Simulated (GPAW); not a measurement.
# ZrNbCN: single point with LDA

The system is ZrNbCN.

```
Nb Zr N C
1.0
     1.61401    0.93185    5.30241
    -1.61401    0.93185    5.30241
     0.00000   -1.86370    5.30241
Nb Zr N C
1 1 1 1
Cartesian
  0.0000 0.0000 4.0281
  0.0000 0.0000 11.8930
  0.0000 0.0000 7.9919
  0.0000 0.0000 15.8551
```

The cell comes from a database or a generator and needn't be the stable form of this composition.

```yaml
Program: GPAW 26.7.0
Task: single point
Functional: LDA
Potentials_or_basis: the program's PAW data sets (release 1.2.1) made for this functional
Cutoff: 600 eV
Basis: pw
k_mesh: 8 × 8 × 8
Occupations: fermi-dirac, width 0.05 eV
Spin: no spin polarisation
Maxiter: 120
Convergence: default
```

The pressure is -20.4 GPa. The largest force is 0.058 eV/Å. The band gap on the k mesh is none (metal or under the smearing width).

Forces on the atoms (eV/Å):
```
Nb   0.000  0.000 -0.058
Zr   0.000  0.000  0.049
N    0.000  0.000  0.034
C    0.000  0.000 -0.026
```

Stress tensor (GPa, compression positive):
```
-20.32   0.00   0.00
  0.00 -20.32   0.00
  0.00   0.00 -20.49
```

Levels at points of the mesh, in eV from the Fermi level:
```csv
k point,band 14,band 15,band 16,band 17,band 18,band 19,band 20,band 21
"(0.00, 0.00, 0.00)",-1.47,-1.33,-1.33,-0.72,-0.72,-0.65,1.10,1.10
"(0.50, 0.00, 0.00)",-4.38,-3.90,-3.29,-0.93,0.36,2.21,2.68,4.26
"(0.50, 0.50, 0.00)",-3.73,-3.49,-2.05,-1.97,2.07,2.41,2.83,3.18
"(0.50, 0.50, 0.50)",-4.37,-3.30,-3.30,0.08,0.08,0.54,1.22,1.58
```

Run time: 120 s on 1 thread of Arm Neoverse V2, on a shared host, peak memory 0.29 GiB.

Caveat: the cutoff is short for stress and forces, so pressures can be off by a GPa or more; so large a pressure means that the cell lies far from this level's equilibrium, or that cutoff or potentials fall short; the program warned that so skewed a cell can give wrong results.
